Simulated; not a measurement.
# Bands of CsBr

```
Cs Br
1.0
     0.00000    3.66104    3.66104
     3.66104    0.00000    3.66104
     3.66104    3.66104    0.00000
Cs Br
1 1
Direct
  0.00000 0.00000 0.00000
  0.50000 0.50000 0.50000
```

Atoms are numbered in the order listed.

Structure from Materials Project entry mp-571222 (possibly hypothetical), not relaxed further.

No spin–orbit coupling, which matters for the heavy atoms here.

Theory: DFT, PBEsol, all-electron LAPW, scalar-relativistic.

Settings: a Γ-centred 6×6×6 k mesh, Fermi–Dirac smearing of 0.02 eV, basis error target 0.5 meV/atom, no spin polarisation.

Points in fractions of the reciprocal vectors of this cell: Γ (0, 0, 0), X (0.5, 0, 0.5), U (0.625, 0.25, 0.625), K (0.375, 0.375, 0.75), L (0.5, 0.5, 0.5), W (0.5, 0.25, 0.75). The path joins them by straight lines in the order Γ–X–U–K–Γ–L–W–X; legs that retrace an earlier one aren't tabulated. Energies are in eV from the top of the valence band.

Is there a gap, and where are the band edges?

4.22 eV, direct at Γ.

List the levels between -5 and 5 eV at the symmetry points.


Γ: 0.00 (×3), 4.22
X: -0.12, -0.03 (×2)
U: -0.31, -0.18, -0.12
K: -0.31, -0.18, -0.12
L: -0.71, -0.34 (×2)
W: -0.40, -0.10 (×2)

Cost: the run behind this (2 atoms in its input) took 7.7 s of wall time on one thread (processor not recorded). The program was a development build.
